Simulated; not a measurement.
## Deforming TlF

```
Tl F
1.0
     3.78283    0.00000    0.00000
     0.00000    3.78283    0.00000
     0.00000    0.00000    6.12312
Tl F
2 2
Direct
  0.50000 0.00000 0.25390
  0.00000 0.50000 0.74610
  0.50000 0.00000 0.85740
  0.00000 0.50000 0.14260
```

Atom numbers follow the list: Tl1, Tl2, F3, F4.

The geometry is COD entry 1520825, unchecked; take it as a test cell.

No spin–orbit coupling, which matters for the heavy atoms here.

Method: DFT, LDA, all-electron LAPW, scalar-relativistic.

Settings: a Γ-centred 7×7×5 k mesh, Fermi–Dirac smearing of 0.03 eV, basis error target 0.5 meV/atom, no spin polarisation.

The unchanged cell is at -3.94 GPa.

x, y and z are the Cartesian axes of the cell as listed; fractional coordinates follow a strain, and an engineering shear is twice the off-diagonal strain component.

Question: With this change (equal xy, yz and zx engineering shear strains of -2 %), what becomes of the energy and stress and forces and gap?

Answer: Energy change under 1 meV/atom; stress change (xx, yy, zz, yz, xz, xy) 0.03, 0.03, 0.02, 0.20, 0.20, 0.19 GPa, compression positive; change of the force on F3 (-0.024, -0.024, 0.001) eV/Å; gap on the k mesh 2.87 → 2.86 eV.

With equal xy, yz and zx engineering shear strains of -1 %: energy change under 1 meV/atom; stress change (xx, yy, zz, yz, xz, xy) 0.01, 0.01, 0.01, 0.10, 0.10, 0.09 GPa, compression positive; change of the force on F3 (-0.012, -0.012, 0.000) eV/Å; gap on the k mesh 2.87 → 2.87 eV.

With equal xy, yz and zx engineering shear strains of +1 %: energy change under 1 meV/atom; stress change (xx, yy, zz, yz, xz, xy) 0.01, 0.01, 0.01, -0.09, -0.09, -0.08 GPa, compression positive; change of the force on F4 (-0.012, -0.012, 0.000) eV/Å; gap on the k mesh 2.87 → 2.87 eV.

Question: With this change (equal xy, yz and zx engineering shear strains of +2 %), what becomes of the energy and stress and forces and gap?

Answer: Energy change under 1 meV/atom; stress change (xx, yy, zz, yz, xz, xy) 0.03, 0.03, 0.02, -0.18, -0.18, -0.16 GPa, compression positive; change of the force on F3 (0.025, 0.025, 0.001) eV/Å; gap on the k mesh 2.87 → 2.86 eV.

Timing: 5 timed runs behind this (inputs of 4 atoms) took 2.3 to 2.9 min of wall time each (median 2.8 min), on one thread of Arm Neoverse V1. Launch command: `dft run input.yaml --threads 1 --pin off --max-ram 4096MiB --backend cpu --events-out ev --progress --plain --runs-dir out`. The hosts were shared, so the times are rough. The program was a development build.
